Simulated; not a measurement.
Mo: the effect of functional

Crystal: Mo.

```xyz
1
Lattice="-1.6047 1.6047 1.6047 1.6047 -1.6047 1.6047 1.6047 1.6047 -1.6047" Properties=species:S:1:pos:R:3 pbc="T T T"
Mo    0.0000    0.0000    0.0000
```

The cell isn't the ideal one: volume scaled by 1.04.

Alike in all runs:

```yaml
Program: an electronic-structure code
Task: single point
Potentials_or_basis: all-electron LAPW, scalar-relativistic
Basis_error_allowed: 0.001 eV/atom
k_mesh: 12 × 12 × 12
Occupations: fermi-dirac, width 0.05 eV
Spin: no spin polarisation
```

Task: One run gave: pressure -22.5 GPa. Which functional did it use?
A. PBEsol
B. r2SCAN
C. LDA

Result: C.

```csv
functional,cutoff,pressure (GPa)
LDA,241 eV (chosen from the basis error),-22.5
PBEsol,242 eV (chosen from the basis error),-18.3
r2SCAN,242 eV (chosen from the basis error),-13.7
```

Time and hardware: 3 timed runs behind this took 4.7 to 9.3 s of wall time each, on one thread of Arm Neoverse N1 or Arm Neoverse V2. The hosts were shared, and the program was a development build.
